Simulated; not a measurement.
TiPt:

```
Pt Ti
1.0
     3.19200    0.00000    0.00000
     0.00000    3.19200    0.00000
     0.00000    0.00000    3.19200
Pt Ti
1 1
Direct
  0.00000 0.00000 0.00000
  0.50000 0.50000 0.50000
```

Base run:

* Program: an electronic-structure code
* Functional: RPBE
* Potentials or basis: built-in PAW
* Cutoff: 420 eV (not typed: the program's choice for these potentials)
* k mesh: 8 × 8 × 8
* Occupations: fermi-dirac, width 0.05 eV
* Spin: no spin polarisation

Its results: band gap on the k mesh none (metal or under the smearing width); pressure 1.7 GPa.

The run is repeated on the same cell with these changes: functional from RPBE to PBEsol. What comes out?

Band gap on the k mesh none (metal or under the smearing width); pressure -8.8 GPa.

PBEsol binds more tightly than RPBE, so the same cell stands under less pressure.

Caveats: spin-orbit coupling is left out, which moves the levels of the heavy elements; the PAW data sets come from PBE, with cores solved anew for the run's functional, which leaves a small shift of forces and pressure.

Wall time of the runs with 2 atoms in the input: RPBE band structure, 3.2 s; PBEsol band structure, 3.5 s. They ran on 2 threads of Intel Xeon at 2.5 GHz (Skylake/Cascade Lake). This isn't a like-for-like benchmark. The hosts were shared, so the times are rough. The program was a development build.
